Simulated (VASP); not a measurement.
Wanted: the native input for a VASP 6.6.1 run.

* Task: single point
* Functional: LDA
* Potentials or basis: VASP PAW LDA potentials, release 64 (Pb_d, Hf_pv, O)
* Cutoff: 900 eV
* k mesh: 9 × 9 × 9
* Occupations: gaussian, width 0.05 eV
* Spin: no spin polarisation
* Further INCAR settings: ADDGRID = False; ALGO = Normal; EDIFF = 1e-08

The structure of HfPbO3 lies in POSCAR:

```
HfPbO3
1.0
    4.1554810000      0.0000000000      0.0000000000
    0.0000000000      4.1554810000      0.0000000000
    0.0000000000      0.0000000000      4.1554810000
Pb Hf O
1 1 3
Direct
    0.0000000000      0.0000000000      0.0000000000
    0.5000000000      0.5000000000      0.5000000000
    0.5000000000      0.5000000000      0.0000000000
    0.5000000000      0.0000000000      0.5000000000
    0.0000000000      0.5000000000      0.5000000000
```

The cell comes from a database or a generator and needn't be the stable form of this composition.

These files were run (other wordings do the same):

INCAR

```
SYSTEM = HfPbO3
PREC = Accurate
ENCUT = 900
EDIFF = 1E-8
ISMEAR = 0
SIGMA = 0.05
LREAL = .FALSE.
LASPH = .TRUE.
NELM = 100
ALGO = Normal
ISIF = 2
LWAVE = .FALSE.
LCHARG = .FALSE.
ADDGRID = .FALSE.
```

KPOINTS

```
regular mesh
0
G
  9 9 9
  0 0 0
```

Potentials or basis: VASP PAW LDA potentials, release 64 (Pb_d, Hf_pv, O).

Command:

```sh
$ cat potpaw_LDA.64/Pb_d/POTCAR potpaw_LDA.64/Hf_pv/POTCAR potpaw_LDA.64/O/POTCAR > POTCAR
$ mpirun -np 1 vasp_std > vasp.out
```

Results of the run:

```
Pressure               : -9.8 GPa
Band gap on the k mesh : 2.48 eV, indirect (least direct gap 2.59 eV)
```

Caveat: spin-orbit coupling is left out, which as a rule narrows the gap of such compounds by several tenths of an eV; an odd mesh through Γ misses points on the zone boundary, where band edges often lie.

Run time: 2 min on 1 thread of Intel(R) Xeon(R) Platinum 8259CL CPU @ 2.50GHz (Skylake/Cascade Lake) (shared host), peak memory 0.31 GiB.
